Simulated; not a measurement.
Crystal: GdCu.

```
Gd Cu
1.0
     3.50200    0.00000    0.00000
     0.00000    3.50200    0.00000
     0.00000    0.00000    3.50200
Gd Cu
1 1
Direct
  0.50000 0.50000 0.50000
  0.00000 0.00000 0.00000
```

* Program: an electronic-structure code
* Task: relaxation of cell and atoms
* Functional: PBEsol
* Potentials or basis: built-in PAW
* Cutoff: 420 eV (not typed: the program's choice for these potentials)
* k mesh: 8 × 8 × 8
* Occupations: fermi-dirac, width 0.05 eV
* Spin: collinear spin, ferromagnetic start
* Starting moments: [7.0, 0.6] μB

At the start: volume 21.47 Å³/atom.

**Question.** How do energy, volume and symmetry change on relaxing?

**Answer.** It ends after 5 steps and the volume is 20.39 Å³/atom (-5.1 %); space group Pm-3m (No. 221, to 0.05 Å); moment 7.14 μB per cell.

Step by step:
```csv
step,energy change (eV),largest force (eV/Å),volume (Å³)
1,0.0000,0.0000,42.95
2,-0.0196,0.0000,39.81
3,-0.0247,0.0000,40.86
4,-0.0247,0.0000,40.78
5,-0.0241,0.0000,40.78
```

Final structure:
```
CELL_PARAMETERS angstrom
3.44196 0.00000 0.00000
0.00000 3.44196 0.00000
0.00000 0.00000 3.44196
ATOMIC_POSITIONS crystal
Gd 0.50000 0.50000 0.50000
Cu 0.00000 0.00000 0.00000
```

Caveat: the plane-wave basis is chosen anew once the cell has moved, so the energies of steps on either side of that aren't comparable; without U or exact exchange the f levels are misplaced, which can shift volumes; the PAW data sets come from PBE, with cores solved anew for the run's functional, which leaves a small shift of forces and pressure.

The PBEsol cell relaxation behind this (2 atoms in its input) took 16 s of wall time on 2 threads of Arm Neoverse V1, with a peak memory of 0.38 GiB. Command: `dft run input.yaml --threads 2 --pin off --max-ram 5632MiB --backend cpu --events-out ev --progress --plain --runs-dir out`. The host was shared with other jobs. The program was a development build.
